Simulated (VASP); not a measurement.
Write the native input for VASP 6.6.1 that does the following.

```yaml
Task: single point
Functional: PBE
Potentials_or_basis: VASP PAW PBE potentials, release 64 (Mg, Tl_d)
Cutoff: 520 eV
k_mesh: 12 × 12 × 12
Occupations: gaussian, width 0.1 eV
Spin: no spin polarisation
Dipole_correction: no
Further_INCAR_settings: ALGO = Normal; EDIFF = 1e-06; NBANDS = 14
```

The structure of MgTl lies in POSCAR:

```
MgTl
1.0
    3.6936144371      0.0000000000      0.0000000000
    0.0000000000      3.6936144371      0.0000000000
    0.0000000000      0.0000000000      3.6936144371
Mg Tl
1 1
Direct
    0.0000000000      0.0000000000      0.0000000000
    0.5000000000      0.5000000000      0.5000000000
```

One way to write it, as run:

INCAR

```
  PREC = Accurate
  ENCUT = 520
  EDIFF = 1E-6
  ISMEAR = 0
  SIGMA = 0.1
  LREAL = False
  LASPH = True
  NELM = 100
  ALGO = Normal
  ISIF = 2
  LWAVE = False
  LCHARG = True
  GGA = PE
  LELF = True
  LVHAR = True
  NBANDS = 14
```

KPOINTS

```
Automatic mesh
0
Gamma
  12 12 12
```

Potentials or basis: VASP PAW PBE potentials, release 64 (Mg, Tl_d).

Command:

```sh
$ cat potpaw_PBE.64/Mg/POTCAR potpaw_PBE.64/Tl_d/POTCAR > POTCAR
$ mpirun -np 1 vasp_std > vasp.out
```

Results of the run:

The pressure is -0.1 GPa and the band gap on the k mesh is none (metal or under the smearing width).

Wall time 16 s on 1 thread of Intel(R) Xeon(R) 6975P-C (Granite Rapids), with other jobs on the host, peak memory 0.2 GiB.
